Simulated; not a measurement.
Theory: DFT PBE, scalar-relativistic, plane waves, PAW. All cells share a 420 eV cutoff and Γ-centred k meshes spaced about 0.3 Å⁻¹ or finer (0.25 for metals, 2π included). No spin polarisation. Cell and atoms relax within the symmetry of the start, first on a coarse mesh.

One candidate of a structure search for SiMo₃ was built on the sites of a database cell of HgPb3 (P4/mmm), with a guessed size:

```cif
data_structure
_symmetry_space_group_name_H-M 'P4/mmm'
_symmetry_Int_Tables_number 123
_cell_length_a 3.2787
_cell_length_b 3.2787
_cell_length_c 6.3317
_cell_angle_alpha 90.000
_cell_angle_beta 90.000
_cell_angle_gamma 90.000
_cell_volume 68.07
loop_
_atom_site_label
_atom_site_type_symbol
_atom_site_symmetry_multiplicity
_atom_site_Wyckoff_symbol
_atom_site_fract_x
_atom_site_fract_y
_atom_site_fract_z
_atom_site_occupancy
Si1 Si 1 a 0.00000 0.00000 0.00000 1
Mo1 Mo 2 h 0.50000 0.50000 0.23654 1
Mo2 Mo 1 b 0.00000 0.00000 0.50000 1
```

Task: Where does the relaxation end?

Result: It goes from P4/mmm at 17.0 Å³/atom to P4/mmm at 15.0 Å³/atom. Conventional cell: a = 3.253 Å, c = 5.685 Å. Si has 8 Mo at 2.66 Å, 2 Mo at 2.84 Å and 4 Si at 3.25 Å; Mo on a site of symmetry 4mm is surrounded by 4 Si at 2.66 Å, 5 Mo at 2.67–2.75 Å, 1 Mo at 3.01 Å and 4 Mo at 3.25 Å; Mo on a site of symmetry 4/mmm has 8 Mo at 2.75 Å, 2 Si at 2.84 Å and 4 Mo at 3.25 Å.

```
Si Mo
1.0
     3.25310    0.00000    0.00000
     0.00000    3.25310    0.00000
     0.00000    0.00000    5.68486
Si Mo
1 3
Direct
  0.00000 0.00000 0.00000
  0.50000 0.50000 0.23509
  0.50000 0.50000 0.76490
  0.00000 0.00000 0.50000
```

Task: Compare it with the best structure found for SiMo₃ at this level.

Result: It lies 254 meV/atom above the lowest cell, into which a cell as deposited in COD also relaxes. That cell is of the A15 type. Space group Pm-3n (No. 223), cubic, a = 4.906 Å. Si is surrounded by 12 Mo at 2.74 Å; Mo has 2 Mo at 2.45 Å, 4 Si at 2.74 Å and 8 Mo at 3.00 Å. Counting Mo atoms around Si (those within 1.25 times the shortest such distance or 1.15 times the sum of covalent radii), the guess's end has Si 10 and the lowest cell has Si 12. The lowest cell has 14.8 Å³/atom and no gap on its mesh; the guess's end has none either.

Trial moments fell under 0.15 μB along the way in P4/mmm; another start might hold them. The guess's end is held by its symmetry and can be a saddle point. Forms with larger cells weren't tried and may lie lower. Some structure types and database cells were kept out of the candidates from the start, so a known form may be missing.

Wall times, where recorded: PBE single point (4 atoms), 14 s; PBE cell relaxation (4 runs, 4 to 8 atoms), 19 to 64 s each. They ran on one thread of Intel Xeon at 2.7 GHz. Launch command: `dft run input.yaml --threads 1 --pin off --max-ram 2560MiB --backend cpu --events-out ev --progress --plain --runs-dir out`. The times give a sense of scale, and aren't a controlled comparison. The hosts were shared, so the times are rough. The program was a development build.
